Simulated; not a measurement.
**Calculated with an electronic-structure code: ZnAu, vacancy hop by nudged elastic band**

Input:

```yaml
crystal:
  lattice:
    - [6.264644, 0.0, 0.0]
    - [0.0, 6.264644, 0.0]
    - [0.0, 0.0, 6.264644]
  atoms:
    - { symbol: Au, position: [0.00338976, -0.00321537, -0.00215915] }
    - { symbol: Zn, position: [0.24806698, 0.25456928, 0.24563504] }
    - { symbol: Au, position: [-0.0005916, 0.00609629, 0.49926625] }
    - { symbol: Zn, position: [0.24659001, 0.25227763, 0.75472888] }
    - { symbol: Au, position: [0.00144235, 0.50142034, 0.0026202] }
    - { symbol: Zn, position: [0.25048222, 0.74553288, 0.25560017] }
    - { symbol: Au, position: [-0.00318393, 0.49514681, 0.49716069] }
    - { symbol: Zn, position: [0.25046899, 0.7446798, 0.7462359] }
    - { symbol: Au, position: [0.50580178, -0.00237893, 0.00179527] }
    - { symbol: Zn, position: [0.74579657, 0.25419272, 0.2487912] }
    - { symbol: Au, position: [0.50361003, 0.00206345, 0.50188938] }
    - { symbol: Zn, position: [0.7508267, 0.24376348, 0.75176213] }
    - { symbol: Au, position: [0.49493519, 0.4955043, -0.00029938] }
    - { symbol: Zn, position: [0.75312682, 0.75074925, 0.24484868] }
    - { symbol: Zn, position: [0.75290612, 0.75241287, 0.75760581] }
kpoints:
  mp_grid: { grid: [2, 2, 2] }
magnetization:
  spin_polarized: false
scf:
  occupations: { method: gaussian, width: 0.1 }
hamiltonian:
  pseudopotentials: { kind: paw }
  xc: pbe
basis:
  ecutwfc: 420
neb:
  images: 3
  relax_end_points: true
  climbing: true
  f_tol: 0.1
  max_iterations: 40
  order_check: false
  final_atoms:
    - { symbol: Au, position: [0.00338976, -0.00321537, -0.00215915] }
    - { symbol: Zn, position: [0.24806698, 0.25456928, 0.24563504] }
    - { symbol: Au, position: [-0.0005916, 0.00609629, 0.49926625] }
    - { symbol: Zn, position: [0.24659001, 0.25227763, 0.75472888] }
    - { symbol: Au, position: [0.00144235, 0.50142034, 0.0026202] }
    - { symbol: Zn, position: [0.25048222, 0.74553288, 0.25560017] }
    - { symbol: Au, position: [-0.00318393, 0.49514681, 0.49716069] }
    - { symbol: Zn, position: [0.25046899, 0.7446798, 0.7462359] }
    - { symbol: Au, position: [0.50580178, -0.00237893, 0.00179527] }
    - { symbol: Zn, position: [0.74579657, 0.25419272, 0.2487912] }
    - { symbol: Au, position: [0.50361003, 0.00206345, 0.50188938] }
    - { symbol: Zn, position: [0.7508267, 0.24376348, 0.75176213] }
    - { symbol: Au, position: [0.50336875, 0.499437, 0.49815891] }
    - { symbol: Zn, position: [0.75312682, 0.75074925, 0.24484868] }
    - { symbol: Zn, position: [0.75290612, 0.75241287, 0.75760581] }
```

The command:

```bash
dft run input.yaml --threads 4 --pin off --max-ram 8192MiB --backend cpu --events-out ev --progress --plain --runs-dir out
```

Origin of the cell: a database entry, scaled a little.

The cell is 2×2×2 cells of ZnAu with one Au taken out; atom 13 (Au) hops into the empty site, 3.12 Å away before the end points are relaxed. All atoms were shaken by about 0.02 Å first.

Output (shortened):

```
SCF iter   1: F=—  HF=-118600.818153 eV  Δρ=3.94e-3  dr2=4.52e-2  defer=7
SCF iter   2: F=—  HF=-118600.821138 eV  Δρ=4.07e-3  dr2=4.36e-2  defer=34
SCF iter   3: F=—  HF=-118600.810974 eV  Δρ=1.08e-3  dr2=3.03e-3  defer=34
[… 3 lines left out …]
SCF iter   7: F=—  HF=-118600.810114 eV  Δρ=1.71e-5  dr2=1.48e-6  defer=34
SCF iter   8: F=—  HF=-118600.810114 eV  Δρ=9.42e-6  dr2=3.18e-7  defer=34
SCF iter   9: F=-118600.810114 eV  HF=-118600.810114 eV  Δρ=3.27e-6  dr2=4.70e-8
NEB iter   1: max|band force component| = 4.501e0 eV/Å  barrier→ = 4.4416 eV  barrier← = 4.4407 eV  Δτ_max = 0.2000 Å  (54 SCF iters)
NEB iter   2: max|band force component| = 1.161e0 eV/Å  barrier→ = 1.5248 eV  barrier← = 1.5239 eV  Δτ_max = 0.1200 Å  (30 SCF iters)
NEB iter   3: max|band force component| = 4.637e-1 eV/Å  barrier→ = 1.0127 eV  barrier← = 1.0118 eV  CI = image 2  Δτ_max = 0.0717 Å  (29 SCF iters)
NEB iter   4: max|band force component| = 3.471e-1 eV/Å  barrier→ = 0.9314 eV  barrier← = 0.9305 eV  CI = image 2  Δτ_max = 0.0248 Å  (28 SCF iters)
NEB iter   5: max|band force component| = 1.043e-1 eV/Å  barrier→ = 0.9247 eV  barrier← = 0.9238 eV  CI = image 2  Δτ_max = 0.0173 Å  (23 SCF iters)
NEB iter   6: max|band force component| = 1.105e-2 eV/Å  barrier→ = 0.9237 eV  barrier← = 0.9228 eV  CI = image 2  Δτ_max = 0.0000 Å  (21 SCF iters)
--- NEB band (5 images, 6 band iterations, 185 SCF iterations, 52 more in tests of the images' electronic states and relaxations of end points) ---
  forward barrier  = 0.923653 eV
  backward barrier = 0.922784 eV
  lagrangian_above_aufbau_ev (what the smearing adds, to first order; not taken off the barriers): saddle image -0.021082 eV, end points -0.040359 and -0.039451 eV
  climbing image's point = of an order that was not read
  energies are F+E_penalty+E_count in eV, relative to image 0
  image     s (Å)  Δ vs image 0  max|band force component| (eV/Å)
      0    0.0000      0.000000                                 —
      1    0.9179      0.282555                          1.073e-2
  *   2    1.8359      0.923653                          9.971e-3
      3    2.7520      0.284082                          1.105e-2
      4    3.6680      0.000869                                 —
```

The converged band:

```tsv
image	path over all atoms (Å)	ΔF (eV)	Au x	y	z (Å)
0	0.00	0.000	3.13	3.13	0.00
1	0.92	0.283	3.13	3.13	0.66
2	1.84	0.924	3.14	3.13	1.57
3	2.75	0.284	3.14	3.13	2.47
4	3.67	0.001	3.15	3.13	3.14
```

Relaxed start, forces in eV/Å:

```xyz
15
Lattice="6.265 0.000 0.000 0.000 6.265 0.000 0.000 0.000 6.265" Properties=species:S:1:pos:R:3:forces:R:3 pbc="T T T" image=0
Au    0.004   -0.004    0.003   -0.001    0.000    0.000
Zn    1.618    1.613    1.617    0.002    0.002    0.001
Au    0.001   -0.002    3.130    0.002   -0.001    0.002
Zn    1.614    1.611    4.653    0.002    0.002   -0.002
Au    0.004    3.133    0.004   -0.001   -0.001   -0.001
Zn    1.621    4.642    1.626    0.000    0.000    0.000
Au   -0.003    3.127    3.135    0.002    0.001    0.000
Zn    1.625    4.638    4.639   -0.001    0.000    0.001
Au    3.129   -0.005    0.003   -0.001    0.001   -0.001
Zn    4.642    1.621    1.622    0.001   -0.001    0.002
Au    3.136   -0.001    3.135    0.000    0.001    0.000
Zn    4.652    1.611    4.654   -0.002    0.001   -0.003
Au    3.133    3.130   -0.001    0.000   -0.001    0.001
Zn    4.651    4.646    1.615   -0.002   -0.003    0.002
Zn    4.653    4.650    4.655   -0.002   -0.002   -0.002
```

Highest image (2), forces in eV/Å:

```xyz
15
Lattice="6.265 0.000 0.000 0.000 6.265 0.000 0.000 0.000 6.265" Properties=species:S:1:pos:R:3:forces:R:3 pbc="T T T" image=2
Au    0.008   -0.004   -0.220    0.001   -0.001   -0.008
Zn    1.380    1.373    1.568   -0.008   -0.007    0.001
Au    0.000    0.003    3.356    0.000    0.000    0.006
Zn    1.763    1.757    4.700   -0.004   -0.003   -0.001
Au    0.009    3.132   -0.029    0.000   -0.002   -0.006
Zn    1.376    4.888    1.575   -0.005    0.006   -0.001
Au   -0.004    3.128    3.165    0.002   -0.001    0.006
Zn    1.761    4.503    4.691   -0.004    0.003    0.001
Au    3.132   -0.010   -0.029    0.001    0.003   -0.006
Zn    4.892    1.372    1.562    0.010   -0.009    0.000
Au    3.138    0.000    3.165    0.001    0.001    0.006
Zn    4.509    1.755    4.708    0.002   -0.003    0.001
Au    3.137    3.132    1.568   -0.004    0.002    0.000
Zn    4.895    4.889    1.567    0.006    0.008    0.001
Zn    4.510    4.504    4.702    0.003    0.004   -0.001
```

Relaxed end, forces in eV/Å:

```xyz
15
Lattice="6.265 0.000 0.000 0.000 6.265 0.000 0.000 0.000 6.265" Properties=species:S:1:pos:R:3:forces:R:3 pbc="T T T" image=4
Au    0.019   -0.007   -0.002   -0.005    0.011    0.006
Zn    1.632    1.629    1.509   -0.004   -0.009    0.007
Au    0.004    0.006    3.131    0.003   -0.009    0.004
Zn    1.628    1.631    4.759   -0.002   -0.013   -0.008
Au    0.006    3.134    0.000   -0.002    0.005    0.007
Zn    1.608    4.653    1.545   -0.001    0.009   -0.008
Au   -0.010    3.122    3.132    0.007   -0.002    0.005
Zn    1.626    4.635    4.738   -0.006    0.013    0.009
Au    3.127   -0.009    0.004   -0.015    0.000   -0.003
Zn    4.642    1.617    1.500    0.013   -0.004    0.008
Au    3.138    0.006    3.139   -0.003   -0.008   -0.015
Zn    4.665    1.594    4.751    0.004    0.012   -0.007
Au    3.150    3.129    3.135    0.002   -0.004   -0.005
Zn    4.651    4.647    1.508    0.001    0.001    0.012
Zn    4.645    4.648    4.763    0.008   -0.002   -0.013
```

Barrier of this path: 0.92 eV forwards, 0.92 eV backwards, after 6 band iterations.

Caveats: no moments, though an odd count or open d shells may carry them; no spin-orbit coupling, though heavy elements are present; the k mesh is coarse if the cell is a metal; a small cell with a neutral vacancy and no spin, whose shape can make like sites unlike; the cell is held at a rescaled volume, and strain moves barriers; the hop was drawn among near neighbours and need not be the easiest path; few images and a loose tolerance, and neither the top nor the ends were tested for their order.

The run took 2.8 min on 4 threads of Arm Neoverse V1, on a shared host, peak memory 1.5 GiB, from the program's own first density.
